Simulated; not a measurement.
# AlP (F-43m): notebook, part 2 of 2

Earlier steps stand in the parts before.

## (3) Single point, PBE0, 19.03 Å³/atom (volume scaled by 0.94)

input

```
crystal:
  lattice:
    - [0.0, 2.6698619393, 2.6698619393]
    - [2.6698619393, 0.0, 2.6698619393]
    - [2.6698619393, 2.6698619393, 0.0]
  atoms:
    - { symbol: P, position: [0.75, 0.75, 0.75] }
    - { symbol: Al, position: [0.0, 0.0, 0.0] }
hamiltonian:
  xc: pbe0
  pseudopotentials: { kind: paw }
kpoints:
  mp_grid: { grid: [6, 6, 6] }
scf:
  occupations: { method: fermi_dirac, width: 0.05 }
output:
  forces: true
  stress: true
  eigenvalues: true
  write_density: true
  write_potential: true
  elf: true
  volumetric_format: npy
```

Potentials or basis: built-in PAW.

Output:

```text
Warning: output.stress: scf.convergence.dr2_threshold = 1e-7 eV (the SCF's general default) is looser than the 2e-10 eV advised for a printed stress (1e-10 eV for each atom of the cell: 2). What an SCF threshold leaves in a stress goes as its square root, and in the free energy as the threshold itself, and one threshold admits the most on a small cell: of the crystals measured, under no hybrid functional and no lock of the moments, on runs that ended without the residual-converged pass, on stresses that held no estimate of that error, the worst erred by over 100 MPa in a component at 1e-7 eV an atom and by under 5 at 1e-10. Set scf.convergence.dr2_threshold to 2e-10 eV or tighter. The threshold is an SCF's pass mark: one that does not reach it within its budget of iterations ends unconverged, or closes short of it on a stop that the run arms, and scf.convergence.dr2_threshold's page says what that costs each kind of run
Warning: output.stress: scf.exx.energy_threshold = 1e-6 eV is looser than the 2e-8 eV advised for a stress under a hybrid functional (1e-8 eV for each atom of the cell: 2). Every SCF of the exchange loop can meet its threshold on dr2 while the loop round them stops early: no threshold on dr2 bounds what that leaves in the stress. Set scf.exx.energy_threshold to 2e-8 eV or tighter. The threshold is the loop's pass mark: a loop that does not reach it within its budget of cycles ends unconverged, and scf.exx.energy_threshold's page has the law
GPUs: using 1 of 1 available (devices: 1).
Engine: dft, x86_64-unknown-linux-gnu
Pseudopotentials: kind: paw
Pseudopotential: P, paw, valence charge 5, recommended cutoff 420 eV (normal), P.paw
Pseudopotential: Al, paw, valence charge 3, recommended cutoff 420 eV (normal), Al.paw
Functional definition: PBE0
  parameter a = 0.25
  parameter kappa = 0.804
  parameter beta = 0.06672455060314922
  exchange = (1 - a)*pbe_x(kappa = kappa, mu = beta*pi^2/3) + a*exact_x
  correlation = pbe_c(beta = beta)
device memory: the entry about to start is reckoned to put 0.4 GiB on a device that reports 55.8 GiB free (of which the cap on the GPU budget leaves the run 18.0 GiB)
GPU FFT provider: cuFFT
GPU libraries: cuBLAS 13.8.2, cuFFT 12.4.0, cuSOLVER 12.3.4
Crystal: 2 atoms, lattice volume = 38.062 Å³
Basis set: ecut = 420 eV, 725 PW (Γ), exchange–correlation on 54×54×54 points (8 copies of the dense FFT grid, shifted against one another)
Bands: 8, of which v1, the nominal top of the filled ones, is band 4 counted from 1 (3 counted from 0)
Symmetry: 24 space group operations
Space group: F-43m (ITA 216), of the structure as read, at distance tolerance 3.4e-5 Å
k-points: 16 of 216 (time reversal used)
Non-local potential: P, projectors of the file, l = 0: 2, l = 1: 2, l = 2: 2
Non-local potential: Al, projectors of the file, l = 0: 2, l = 1: 2, l = 2: 1
PAW form: soft (Blöchl's): semilocal exchange-correlation on the pseudo side does not see the compensation charge
PAW frozen core: P, regenerated for the run's functional, and the local potential with it (the file was generated under x = pbe(κ = 0.804, μ = 0.2195149727645171), c = pbe(β = 0.06672455060314922))
PAW frozen core: Al, regenerated for the run's functional, and the local potential with it (the file was generated under x = pbe(κ = 0.804, μ = 0.2195149727645171), c = pbe(β = 0.06672455060314922))
PAW one-centre angular grid: P, 110 points (default); XC on 64 Gauss nodes
PAW one-centre angular grid: Al, 110 points (default); XC on 64 Gauss nodes
Initial density: superposition of atomic densities (neutral atoms: chi_scale 0, normalization atom), corrected by the library's trained network
Initial wavefunctions: pseudopotential atomic-orbital guess
GPU buffer pool allocated for 19683 grid points (all kernels)
GPU transforms: local potential and band sums: pruned to the plane-wave sphere, on 25×25×25
Functional: x = pbe(κ = 0.804, μ = 0.2195149727645171), c = pbe(β = 0.06672455060314922), warm-up for x = 0.75 pbe(κ = 0.804, μ = 0.2195149727645171) + 0.25 exact, c = pbe(β = 0.06672455060314922)
SCF iter   1: F=—  HF=-1294.326113 eV  |F-HF|=—  |Δ(HF+E_count)|=         —  Δρ=9.69e-4  dr2=5.24e-4  ethr=1.77e-3  ⟨swp⟩=8.1  Hψ=706  notcnv=0
preconditioner: auto → none  [insulator: Δε(μ)=1.421 eV  Ē_g=10.301 eV  σ=0.050 eV  W_gap=1.00  n_scr=8 (ndim 8)  ℏωp=17.0 eV  f_vac=0.000  D(μ)=0.00/eV (n_scr^D=0)]
iter 2 solved again at ethr=2.85e-7 eV; its pass at ethr=6.55e-6 eV (dr2=2.28e-5 eV) is discarded
SCF iter   2: F=-1294.326202 eV  HF=-1294.326158 eV  |F-HF|=4.38e-5  |Δ(HF+E_count)|=   4.58e-5  Δρ=3.15e-4  dr2=2.29e-5  ethr=2.85e-7  ⟨swp⟩=2.8  Hψ=568  notcnv=0
SCF 1 stopped early in 2 iterations: F = -1294.326202 eV  dr2 = 2.29e-5
device memory: the entry about to start is reckoned to put 1.0 GiB on a device that reports 55.7 GiB free (of which the cap on the GPU budget leaves the run 18.0 GiB)
GPU FFT provider: cuFFT
GPU libraries: cuBLAS 13.8.2, cuFFT 12.4.0, cuSOLVER 12.3.4
Initial density: handed on by an earlier stage of this run
Initial wavefunctions: those handed on with the density
GPU buffer pool allocated for 19683 grid points (all kernels)
GPU transforms: local potential and band sums: pruned to the plane-wave sphere, on 25×25×25
Functional: x = 0.75 pbe(κ = 0.804, μ = 0.2195149727645171) + 0.25 exact, c = pbe(β = 0.06672455060314922)
Exchange kernel: α = 0.2500, full range, Wigner–Seitz truncation, v(0) = 14121.4375 eV·Å³, q-mesh 6×6×6, nearest image of the exchange supercell L = 22.65 Å, pair-density grid 15×15×15, without the augmentation charges, whose exchange is taken in its separable form by FFT convolution over the k-point mesh (sized by the pseudopotential files, 24×24×24 at the most), smooth part of the exact exchange by density-matrix convolution in up to 1.79 GiB of GPU memory as planned if the GPU has room (build and FFT work areas not counted)
Frozen-core exchange: fock
SCF iter   1: F=—  HF=-1295.717956 eV  |F-HF|=—  |Δ(HF+E_count)|=         —  Δρ=2.32e-3  dr2=1.73e-3  ethr=2.86e-6  ⟨swp⟩=7.1  Hψ=686  notcnv=0
preconditioner: auto → none  [insulator: Δε(μ)=2.766 eV  Ē_g=12.543 eV  σ=0.050 eV  W_gap=1.00  n_scr=8 (ndim 8)  ℏωp=17.0 eV  f_vac=0.000  D(μ)=0.00/eV (n_scr^D=0)]
SCF iter   2: F=—  HF=-1295.717177 eV  |F-HF|=—  |Δ(HF+E_count)|=   7.79e-4  Δρ=1.09e-3  dr2=7.68e-4  ethr=2.86e-6  ⟨swp⟩=3.0  Hψ=247  notcnv=0
SCF iter   3: F=—  HF=-1295.720281 eV  |F-HF|=—  |Δ(HF+E_count)|=   3.10e-3  Δρ=4.99e-4  dr2=1.12e-4  ethr=2.86e-6  ⟨swp⟩=3.9  Hψ=275  notcnv=0
SCF iter   4: F=—  HF=-1295.720248 eV  |F-HF|=—  |Δ(HF+E_count)|=   3.25e-5  Δρ=5.77e-5  dr2=1.40e-5  ethr=1.13e-6  ⟨swp⟩=2.0  Hψ=192  notcnv=0
SCF iter   5: F=-1295.720324 eV  HF=-1295.720325 eV  |F-HF|=1.05e-6  |Δ(HF+E_count)|=   7.65e-5  Δρ=8.65e-5  dr2=3.11e-6  ethr=1.18e-8  ⟨swp⟩=4.4  Hψ=476  notcnv=0
SCF 2 stopped early in 5 iterations: F = -1295.720324 eV  dr2 = 3.11e-6
hybrid outer 1: dexx = +3.767e-3 eV, tail = 7.55e-6 eV
GPU FFT provider: cuFFT
GPU libraries: cuBLAS 13.8.2, cuFFT 12.4.0, cuSOLVER 12.3.4
GPU buffer pool allocated for 19683 grid points (all kernels)
GPU transforms: local potential and band sums: pruned to the plane-wave sphere, on 25×25×25
Exchange kernel: α = 0.2500, full range, Wigner–Seitz truncation, v(0) = 14121.4375 eV·Å³, q-mesh 6×6×6, nearest image of the exchange supercell L = 22.65 Å, pair-density grid 15×15×15, without the augmentation charges, whose exchange is taken in its separable form by FFT convolution over the k-point mesh (sized by the pseudopotential files, 24×24×24 at the most), smooth part of the exact exchange by density-matrix convolution in up to 1.79 GiB of GPU memory as planned if the GPU has room (build and FFT work areas not counted)
Frozen-core exchange: fock
SCF iter   1: F=—  HF=-1295.720348 eV  |F-HF|=—  |Δ(HF+E_count)|=         —  Δρ=2.20e-5  dr2=1.95e-7  ethr=4.72e-7  ⟨swp⟩=3.1  Hψ=277  notcnv=0
preconditioner: auto → none  [insulator: Δε(μ)=2.813 eV  Ē_g=12.552 eV  σ=0.050 eV  W_gap=1.00  n_scr=8 (ndim 8)  ℏωp=17.0 eV  f_vac=0.000  D(μ)=0.00/eV (n_scr^D=0)]
SCF iter   2: F=—  HF=-1295.720348 eV  |F-HF|=—  |Δ(HF+E_count)|=   6.12e-9  Δρ=5.53e-6  dr2=2.12e-8  ethr=2.32e-9  ⟨swp⟩=3.5  Hψ=264  notcnv=0
SCF iter   3: F=-1295.720348 eV  HF=-1295.720348 eV  |F-HF|=1.21e-9  |Δ(HF+E_count)|=   5.63e-8  Δρ=1.88e-6  dr2=2.06e-9  ethr=1.22e-10  ⟨swp⟩=4.3  Hψ=364  notcnv=0
SCF 3 converged in 3 iterations: F = -1295.720348 eV  dr2 = 2.06e-9
  Residual-converged pass: ⟨swp⟩=2.9  Hψ=218  notcnv=0  max |occ|·‖R‖ = 2.3e-6 eV (tolerance 2.4e-6 eV)  dr2=2.07e-9  dr2_onsite=1.79e-10  max |Δocc| = 8.1e-22
hybrid outer 2: dexx = +8.298e-8 eV, tail = 5.04e-9 eV, Δε = 1.94e-3 eV (about 9.26e-5 eV left of the loop's levels)
hybrid SCF converged: 2 outer / 8 inner (+2 warm-up), last move |dexx| = 8.30e-8 eV, tail = 5.04e-9 eV
Stability not checked: this state was not tested for a lower state beside it, because the functional holds exact exchange (a hybrid, or Hartree-Fock), whose exchange loop this test does not read (fock_operator; see scf.lower_state_search)
Free energy (F): -1295.720348 eV
Frozen-core exchange: fock
Harris-Foulkes:  -1295.720348 eV  (|F-HF|=1.21e-9)
Internal energy: -1295.720348 eV  (E = F + TS)
E sigma→0 (E₀):  -1295.720348 eV
Fermi energy:    6.281429 eV
--- Per-component energies (eV) ---
  E_band       = -1.954847
  E_kinetic    = 96.370221
  E_local      = -76.875140  (includes V_loc(G=0)·N_el)
  E_nonlocal   = 44.595078
  E_hartree    = 23.885894
  E_xc         = -79.619348
  E_vxc        = -71.359562  (∫ρ·V_xc dr)
  E_exx        = -15.342334  (= α·E_x^exact, valence–valence)
  E_paw        = -1045.992471  (= ΣΔE_a)
  E_vpaw       = -11.772284  (= ΣTr[D̂ρ^β])
  E_aug_tail   = 0.000001  (compensation charges beyond the density's cutoff)
  E_ewald      = -242.626873
  E_core_change = -0.115376  (= ΣΔE_core)
  E_smearing   = -0.000000  (= −TS)
  E_closure    = 0.000000  (closes the sum)
  Σ components = -1295.720348   (vs F -1295.720348, Δ=-2.27e-13)
--- Forces (eV/Å), atoms counted from 1 ---
  atom   1  P      0.00000000     0.00000000    -0.00000000
  atom   2  Al    -0.00000000     0.00000000     0.00000000
  max |Σ_I F_I| component: 9.25e-17 eV/Å
--- Stress (GPa, compression-positive) ---
        7.902894      -0.000000      -0.000000
       -0.000000       7.902894       0.000000
        0.000000       0.000000       7.902894
  P = ⅓ Tr σ = 7.9029 GPa (79.029 kbar)
--- Band table (eV; the first three rows and the last of 16) ---
  k-point 0: bands = ["-8.3832", "4.8745", "4.8745", "4.8745", "10.4273", "11.2036", "11.2036", "11.2036"]
  k-point 1: bands = ["-8.0219", "2.7748", "4.5954", "4.5954", "10.4425", "11.7001", "11.7001", "12.7104"]
  k-point 2: bands = ["-7.0678", "-0.1708", "4.1606", "4.1606", "9.7731", "11.6629", "11.6629", "14.9952"]
  k-point 15: bands = ["-5.4710", "-0.9474", "1.4098", "1.7190", "9.6576", "10.9007", "14.6849", "15.1007"]
```

v_z.tsv:

```text
# z_ang	v_es[eV]	v_tot[eV]
# format = dft-planar-average/11
# xc	pbe0
# density_cutoff_ev	1680
# datasets	P=:simpson_from_first_knot:soft:fock:shift=0	Al=:simpson_from_first_knot:soft:fock:shift=0
# lattice	0.000000000	2.669861939	2.669861939
# lattice	2.669861939	0.000000000	2.669861939
# lattice	2.669861939	2.669861939	0.000000000
# sites	2
# site	15	4.004792909	4.004792909	4.004792909
# site	13	0.000000000	0.000000000	0.000000000
0.000000	1.168601e0	-7.311266e0
0.139843	2.018410e0	-6.116369e0
0.279686	2.612251e0	-5.089563e0
0.419528	3.124941e0	-4.099047e0
0.559371	3.692914e0	-3.038224e0
0.699214	4.421672e0	-1.914387e0
[... 19 lines left out ...]
3.496069	-1.490854e0	-1.036897e1
3.635912	-3.226032e-2	-8.756994e0
```

Wall time 8.9 s (1 × NVIDIA H100 80GB HBM3 with 2 threads of AMD EPYC 7R13 (Zen 3), shared host); peak memory 1.6 GiB.

Results:

```yaml
Free_energy: -1295.7203 eV
Pressure: 7.9 GPa
Band_gap_on_the_k_mesh: 2.81 eV, indirect (least direct gap 5.30 eV)
```

Caveat: the PAW data sets come from PBE, with cores solved anew for the run's functional, which leaves a small shift of forces and pressure; the thresholds are loose for stress.

## (4) Single point, PBE0, 19.44 Å³/atom (volume scaled by 0.96)

input

```
crystal:
  lattice:
    - [0.0, 2.6886644034, 2.6886644034]
    - [2.6886644034, 0.0, 2.6886644034]
    - [2.6886644034, 2.6886644034, 0.0]
  atoms:
    - { symbol: P, position: [0.75, 0.75, 0.75] }
    - { symbol: Al, position: [0.0, 0.0, 0.0] }
hamiltonian:
  xc: pbe0
  pseudopotentials: { kind: paw }
kpoints:
  mp_grid: { grid: [6, 6, 6] }
scf:
  occupations: { method: fermi_dirac, width: 0.05 }
output:
  forces: true
  stress: true
  eigenvalues: true
```

It took 15 s on 1 × NVIDIA H100 80GB HBM3 with 2 threads of AMD EPYC 7R13 (Zen 3), shared host; peak memory 1.5 GiB.

The run converged. Its results:

| Item | Value |
| --- | --- |
| Free energy | -1295.7539 eV |
| Pressure | 5.4 GPa |
| Band gap on the k mesh | 2.86 eV, indirect (least direct gap 5.30 eV) |

Caveat: the PAW data sets come from PBE, with cores solved anew for the run's functional, which leaves a small shift of forces and pressure; the thresholds are loose for stress.

## (5) Single point, PBE0, 19.84 Å³/atom (volume scaled by 0.98)

input, as its differences from that of step 4:

```diff
@@ -2,5 +2,5 @@
   lattice:
-    - [0.0, 2.6886644034, 2.6886644034]
-    - [2.6886644034, 0.0, 2.6886644034]
-    - [2.6886644034, 2.6886644034, 0.0]
+    - [0.0, 2.7072075025, 2.7072075025]
+    - [2.7072075025, 0.0, 2.7072075025]
+    - [2.7072075025, 2.7072075025, 0.0]
   atoms:
@@ -19 +19,5 @@
   eigenvalues: true
+  write_density: true
+  write_potential: true
+  elf: true
+  volumetric_format: npy
```

Wall time 9.6 s (1 × NVIDIA H100 80GB HBM3 with 2 threads of AMD EPYC 7R13 (Zen 3), shared host); peak memory 1.6 GiB.

The run converged. Its results:

| Item | Value |
| --- | --- |
| Free energy | -1295.7757 eV |
| Pressure | 3.2 GPa |
| Band gap on the k mesh | 2.90 eV, indirect (least direct gap 5.16 eV) |

Caveat: the PAW data sets come from PBE, with cores solved anew for the run's functional, which leaves a small shift of forces and pressure; the thresholds are loose for stress.

## (6) Single point, PBE0, 20.25 Å³/atom

input, as its differences from that of step 5:

```diff
@@ -2,5 +2,5 @@
   lattice:
-    - [0.0, 2.7072075025, 2.7072075025]
-    - [2.7072075025, 0.0, 2.7072075025]
-    - [2.7072075025, 2.7072075025, 0.0]
+    - [0.0, 2.7255, 2.7255]
+    - [2.7255, 0.0, 2.7255]
+    - [2.7255, 2.7255, 0.0]
   atoms:
```

Potentials or basis: built-in PAW.

It took 9.3 s on 1 × NVIDIA H100 80GB HBM3 with 2 threads of AMD EPYC 7R13 (Zen 3), shared host; peak memory 1.6 GiB.

Results (log left out):

```
Free energy            : -1295.7866 eV
Pressure               : 1.2 GPa
Band gap on the k mesh : 2.94 eV, indirect (least direct gap 4.97 eV)
```

Caveat: the PAW data sets come from PBE, with cores solved anew for the run's functional, which leaves a small shift of forces and pressure; the thresholds are loose for stress.

## (7) Single point, PBE0, 20.65 Å³/atom (volume scaled by 1.02)

input

```
crystal:
  lattice:
    - [0.0, 2.7435501949, 2.7435501949]
    - [2.7435501949, 0.0, 2.7435501949]
    - [2.7435501949, 2.7435501949, 0.0]
  atoms:
    - { symbol: P, position: [0.75, 0.75, 0.75] }
    - { symbol: Al, position: [0.0, 0.0, 0.0] }
hamiltonian:
  xc: pbe0
  pseudopotentials: { kind: paw }
kpoints:
  mp_grid: { grid: [6, 6, 6] }
scf:
  occupations: { method: fermi_dirac, width: 0.05 }
output:
  forces: true
  stress: true
  eigenvalues: true
```

Wall time 10 s (1 × NVIDIA H100 80GB HBM3 with 2 threads of AMD EPYC 7R13 (Zen 3), shared host); peak memory 1.6 GiB.

It converged, with:

| Quantity | Value |
| --- | --- |
| Free energy | -1295.7878 eV |
| Pressure | -0.7 GPa |
| Band gap on the k mesh | 2.97 eV, indirect (least direct gap 4.79 eV) |

Caveat: the PAW data sets come from PBE, with cores solved anew for the run's functional, which leaves a small shift of forces and pressure; the thresholds are loose for stress.

## (8) Single point, PBE0, 21.06 Å³/atom (volume scaled by 1.04)

input, as its differences from that of step 7:

```diff
@@ -2,5 +2,5 @@
   lattice:
-    - [0.0, 2.7435501949, 2.7435501949]
-    - [2.7435501949, 0.0, 2.7435501949]
-    - [2.7435501949, 2.7435501949, 0.0]
+    - [0.0, 2.7613659551, 2.7613659551]
+    - [2.7613659551, 0.0, 2.7613659551]
+    - [2.7613659551, 2.7613659551, 0.0]
   atoms:
```

Wall time 11 s (1 × NVIDIA H100 80GB HBM3 with 2 threads of AMD EPYC 7R13 (Zen 3), shared host); peak memory 1.6 GiB.

It converged, with:

```yaml
Free_energy: -1295.7802 eV
Pressure: -2.3 GPa
Band_gap_on_the_k_mesh: 3.01 eV, indirect (least direct gap 4.61 eV)
```

Caveat: the PAW data sets come from PBE, with cores solved anew for the run's functional, which leaves a small shift of forces and pressure; the thresholds are loose for stress.

## (9) Single point, PBE0, 21.46 Å³/atom (volume scaled by 1.06)

input, as its differences from that of step 8:

```diff
@@ -2,5 +2,5 @@
   lattice:
-    - [0.0, 2.7613659551, 2.7613659551]
-    - [2.7613659551, 0.0, 2.7613659551]
-    - [2.7613659551, 2.7613659551, 0.0]
+    - [0.0, 2.7789547475, 2.7789547475]
+    - [2.7789547475, 0.0, 2.7789547475]
+    - [2.7789547475, 2.7789547475, 0.0]
   atoms:
```

Potentials or basis: built-in PAW.

Run time: 17 s. Hardware: 1 × NVIDIA H100 80GB HBM3 with 2 threads of AMD EPYC 7R13 (Zen 3), shared host; peak memory 1.6 GiB.

It converged, with:

| Property | Result |
| --- | --- |
| Free energy | -1295.7646 eV |
| Pressure | -3.8 GPa |
| Band gap on the k mesh | 3.04 eV, indirect (least direct gap 4.43 eV) |

Caveat: the PAW data sets come from PBE, with cores solved anew for the run's functional, which leaves a small shift of forces and pressure; the thresholds are loose for stress.

## (10) Equation of state, PBE0

No new run: the results of the series are fitted here.

What came out:

| Property | Result |
| --- | --- |
| Equilibrium volume | 20.50 Å³/atom |
| Bulk modulus | 92 GPa |
| Pressure derivative of the bulk modulus | 4.0 |

Energy against volume, from the lowest point:
```tsv
volume (Å³/atom)	energy (meV/atom)
19.031	33.74
19.436	16.95
19.841	6.08
20.246	0.61
20.651	0.00
21.056	3.80
21.461	11.60
```

Caveat: the PAW data sets were made with another functional, which shifts forces and pressure a little.

## (11) Against experiment

Step 2. A measured gap of AlP is 2.505 eV (indirect; 4.2 K; a printed reference work, data compilation); the calculated 2.94 eV misses it by +0.43 eV. The value is that of PBE0, without temperature or zero-point motion.
